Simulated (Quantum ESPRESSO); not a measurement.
Here is a Quantum ESPRESSO 7.5 calculation.

The input run.py:

```python
import numpy as np
from ase.calculators.espresso import Espresso, EspressoProfile
from ase.io import read

atoms = read('POSCAR')

input_data = {
    'control': {'calculation': 'scf', 'prefix': 'pwscf', 'outdir': './tmp', 'tprnfor': True, 'tstress': True, 'disk_io': 'nowf'},
    'system': {'ecutwfc': 45.0, 'ecutrho': 360.0, 'nbnd': 15, 'occupations': 'smearing', 'smearing': 'fd', 'degauss': 0.00367493},
    'electrons': {'conv_thr': 4e-10, 'electron_maxstep': 120, 'mixing_beta': 0.5},
}
pseudopotentials = {'O': 'o_pbesol_v1.2.uspp.F.UPF', 'Ti': 'ti_pbesol_v1.4.uspp.F.UPF'}
profile = EspressoProfile(command='mpirun -n 2 pw.x -nk 2', pseudo_dir='pseudo')
dft = Espresso(profile=profile, input_data=input_data, pseudopotentials=pseudopotentials, kpts=(10, 10, 8), koffset=(0, 0, 0))
atoms.calc = dft

print(f'energy {atoms.get_potential_energy():.8f} eV')
print('forces (eV/A)')
print(np.round(atoms.get_forces(), 6))
print('stress (eV/A^3, Voigt)')
print(np.round(atoms.get_stress(), 8))
print(f'Fermi level {dft.get_fermi_level():.4f} eV')
```

The input POSCAR:

```
TiO
1.0
    3.0310000000      0.0000000000      0.0000000000
   -1.5155000000      2.6249229989      0.0000000000
    0.0000000000      0.0000000000      3.2377000000
Ti O
1 1
Direct
    0.6666666667      0.3333333333      0.0000000000
    0.0000000000      0.0000000000      0.5000000000
```

Potentials or basis: GBRV 1.5 PBEsol.

Run with:

```bash
$ OMP_NUM_THREADS=1 python run.py
```

Problem. Predict the pressure.

Solution. -40.4 GPa.

Problem. Predict the band gap on the k mesh.

Solution. None (metal or under the smearing width).

Stress tensor (GPa, compression positive):
```
-33.76   0.00   0.00
  0.00 -33.76   0.00
  0.00   0.00 -53.68
```

Caveat: the pressure on the cell as given is tens of GPa; semilocal functionals often make such compounds metallic where correlation or magnetic order opens a gap, which also shifts bond lengths.

The PBEsol single point behind this (2 atoms in its input) took 8.8 s of wall time on 2 MPI ranks of Intel Xeon Platinum 8259CL (Skylake/Cascade Lake). The host was shared with other jobs.
